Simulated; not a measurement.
ZnPt:

```
CELL_PARAMETERS angstrom
2.86400 0.00000 0.00000
0.00000 2.86400 0.00000
0.00000 0.00000 3.51000
ATOMIC_POSITIONS crystal
Pt 0.00000 0.00000 0.00000
Zn 0.50000 0.50000 0.50000
```

Base run:

| Quantity | Value |
| --- | --- |
| Program | unnamed code |
| Functional | BLYP |
| Potentials or basis | built-in PAW |
| Cutoff | 420 eV (not typed: the program's choice for these potentials) |
| k mesh | 9 × 9 × 8 |
| Occupations | fermi-dirac, width 0.05 eV |
| Spin | no spin polarisation |

Its results: band gap on the k mesh none (metal or under the smearing width); pressure 12.8 GPa.

**Question.** The run is repeated on the same cell with these changes: functional from BLYP to revPBE. What comes out?

**Answer.** Band gap on the k mesh none (metal or under the smearing width); pressure 5.6 GPa.

Caveats: spin-orbit coupling is left out, which moves the levels of the heavy elements; the PAW data sets come from PBE, with cores solved anew for the run's functional, which leaves a small shift of forces and pressure.

Wall-clock times with 2 atoms in the input: revPBE band structure, 1.9 s on 2 threads of Arm Neoverse V2; BLYP band structure, 3 s on 2 threads of Arm Neoverse V1. Each time covers all that its run computed. The hosts were shared with other jobs. The program was a development build.
